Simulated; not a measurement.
Runs of the program on AlGaN2. Symmetry: P3m1, No. 156, trigonal system. Conventional cell: a = 3.145 Å, b = 3.145 Å, c = 5.097 Å, α = 90.00°, β = 90.00°, γ = 120.00°. Around Ga (site symmetry 3m) lie 4 N at 1.93 to 1.96 Å. Around Al (site symmetry 3m) lie 4 N at 1.89 to 1.90 Å. Around N (site symmetry 3m) lie 1 Al at 1.89 Å and 3 Ga at 1.93 Å. N (site symmetry 3m) has 3 Al at 1.90 Å and 1 Ga at 1.96 Å as nearest neighbours. The cell comes from a database or a generator and needn't be the stable form of this composition.

```csv
task,level,k mesh,cutoff (eV),smearing,level,run kind,N empty bands,ecut chi,band energy target,gap on the mesh (eV),pressure (GPa),V0 of scaled cells (Å³/atom),B0 (GPa),largest force (eV/Å)
equation of state,LDA,10 × 10 × 5,420,fermi-dirac 0.05 eV,-,-,-,-,-,-,-,10.64,207,-
band structure,PBE0,6 × 6 × 4,420,fixed,pbe0,scf,-,-,-,4.90,-,-,-,(a)
band structure,LDA,12 × 12 × 6,420,fixed,lda,scf,-,-,-,2.89,-5.0,-,-,0.18
equation of state,PBEsol,10 × 10 × 5,420,fermi-dirac 0.05 eV,-,-,-,-,-,-,-,10.93,195,-
equation of state,r2SCAN,10 × 10 × 5,500,fermi-dirac 0.05 eV,-,-,-,-,-,-,-,10.90,(b),-
band structure,PBEsol,12 × 12 × 6,420,fixed,pbesol,scf,-,-,-,2.82,0.2,-,-,0.14
band structure,r2SCAN,12 × 12 × 6,500,fixed,r2scan,scf,-,-,-,3.37,-0.4,-,-,0.08
```

Alike in all rows: potentials or basis built-in PAW; no spin polarisation; cell as given.

Task: Fill in the values left out.

Result: (a) 0.12; (b) 204.

Caveats: the PAW data sets come from PBE, with cores solved anew for the run's functional, which leaves a small shift of forces and pressure; the cell was scaled at fixed shape and fractional positions, which overstates the stiffness of a crystal with free parameters, most of all of layers and chains (some runs).

A k mesh can miss the band edges, and the runs leave out spin-orbit coupling on Ga.

Not every run made on this cell is shown here.

Wall time of the runs with 4 atoms in the input: PBEsol band structure, 2.9 s on 2 threads; LDA band structure, 2.9 s on 2 threads; r2SCAN band structure, 6 s on 2 threads; LDA equation of state, 19 s on one thread; PBE0 band structure, 20 s on one NVIDIA H100 GPU, with 2 threads; PBEsol equation of state, 20 s on one thread; r2SCAN equation of state, 40 s on one thread. They ran on 1 to 2 threads of AMD EPYC 7R13 (Zen 3) or Intel Xeon at 2.3 GHz, plus one NVIDIA H100 GPU for one of the runs. This isn't a like-for-like benchmark. The hosts were shared, and the program was a development build.
